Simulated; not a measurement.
# CaSe: LAPW beside PAW

Aim: solve CaSe at one geometry with LAPW, all electrons, frozen-core PAW and datasets made for this crystal, and see where they agree.

Method: DFT LDA, scalar-relativistic.

1 further run of the same task is left out (it didn't finish).

**1. The system as given**

Symmetry: Fm-3m, No. 225, cubic system. Conventional cell: a = 5.940 Å, b = 5.940 Å, c = 5.940 Å, α = 90.00°, β = 90.00°, γ = 90.00°. Ca (site symmetry m-3m) is surrounded by 6 Se at 2.97 Å. Se (site symmetry m-3m) has 6 Ca at 2.97 Å as nearest neighbours.

Coordinates:

```
CELL_PARAMETERS angstrom
0.00000 2.97024 2.97024
2.97024 0.00000 2.97024
2.97024 2.97024 0.00000
ATOMIC_POSITIONS crystal
Ca 0.00000 0.00000 0.00000
Se 0.50000 0.50000 0.50000
```

Structure from a Materials Project entry, not relaxed further.

Atoms are numbered in the order of the input: Ca1, Se2.

**2. LAPW, all electrons**

Input file input.yaml:

```yaml
crystal:
  lattice:
    - [0.0, 2.9702381052, 2.9702381052]
    - [2.9702381052, 0.0, 2.9702381052]
    - [2.9702381052, 2.9702381052, 0.0]
  atoms:
    - { symbol: Ca, position: [0.0, 0.0, 0.0] }
    - { symbol: Se, position: [0.5, 0.5, 0.5] }
kpoints:
  mp_grid: { grid: [9, 9, 9] }
  band_path:
    path:
      - [0.0, 0.0, 0.0]
      - [0.5, 0.0, 0.5]
      - [0.625, 0.25, 0.625]
      - [0.375, 0.375, 0.75]
      - [0.0, 0.0, 0.0]
      - [0.5, 0.5, 0.5]
      - [0.5, 0.25, 0.75]
      - [0.5, 0.0, 0.5]
    npoints: 14
scf:
  occupations: { method: fermi_dirac, width: 0.03 }
hamiltonian:
  xc: lda
  pseudopotentials: { kind: all_electron, lapw: { basis_error: 0.00025 } }
output:
  forces: true
  stress: true
  eigenvalues: true
  populations: true
  dos: { projected: true, de: 0.2, e_range: [-14, 8] }
```

Launch:

```console
dft run input.yaml --threads 1 --pin off --max-ram 2048MiB --backend cpu --events-out ev --progress --plain --runs-dir out
```

**3. Frozen-core PAW**

input.yaml, as its differences from that of step 2:

```diff
@@ -25,3 +25,3 @@
   xc: lda
-  pseudopotentials: { kind: all_electron, lapw: { basis_error: 0.00025 } }
+  pseudopotentials: { kind: paw }
 output:
@@ -30,3 +30,9 @@
   eigenvalues: true
+  efg: { contact_densities: true }
   populations: true
+  bader: true
   dos: { projected: true, de: 0.2, e_range: [-14, 8] }
+  write_density: true
+  write_potential: true
+  elf: true
+  volumetric_format: npy
```

**4. Datasets made for this crystal**

input.yaml, as its differences from that of step 3:

```diff
@@ -20,3 +20,3 @@
       - [0.5, 0.0, 0.5]
-    npoints: 14
+    npoints: 8
 scf:
@@ -25,3 +25,3 @@
   xc: lda
-  pseudopotentials: { kind: paw }
+  pseudopotentials: { kind: all_electron, datasets: crystal }
 output:
@@ -31,8 +31 @@
   efg: { contact_densities: true }
-  populations: true
-  bader: true
-  dos: { projected: true, de: 0.2, e_range: [-14, 8] }
-  write_density: true
-  write_potential: true
-  elf: true
-  volumetric_format: npy
```

(Steps that only read results are left out.)

Q: Predict the outcome of this session. Wanted: pressure; gap; Bader charges; highest ELF.

The runs gave:

```
           quantity                                              value
           pressure  LAPW -3.73, PAW -3.74, crystal datasets -3.74 GPa
         gap (LAPW)                      1.91 eV, indirect from Γ to X
Bader charges (PAW)                             Ca1 +1.41, Se2 -1.41 e
  highest ELF (PAW)                               0.81, 0.93 Å from Se
```

The pressure of -3.7 GPa pushes the cell to shrink, with the atoms held in place. The gap is 1.91 eV, indirect from Γ to X. It is the Kohn-Sham gap of a semilocal functional, which mostly lies below the gap found in experiment. Measured gap of CaSe: 3.85 eV (indirect; 2 K; a printed reference work, monograph, original work of 1988). This calculation gives 1.91 eV (-50.4 %). So large a miss can be the level of theory's own, or it may mean another phase, state or a wrong row. Semilocal functionals fall short of gaps. The calculation has no temperature and no excitons, and leaves out spin-orbit coupling. Se 4p states make 99 % of the projected weight in the top eV of the valence band. The projection holds only the free atom's occupied shells (Ca 4s, Se 4p in this range). In pressure, PAW differs from LAPW by less than 0.01 GPa and less than 0.01 eV in the gap.

**Sources of the measured values.**

A printed reference work, monograph, original work of 1988 reports, for a bulk crystal of CaSe at 2 K: band gap 3.85 eV (indirect).

Time and hardware: 3 timed runs behind this (inputs of 2 atoms) took 14 to 27 s of wall time each, on one thread of Arm Neoverse N1. The hosts were shared with other jobs. The program was a development build.
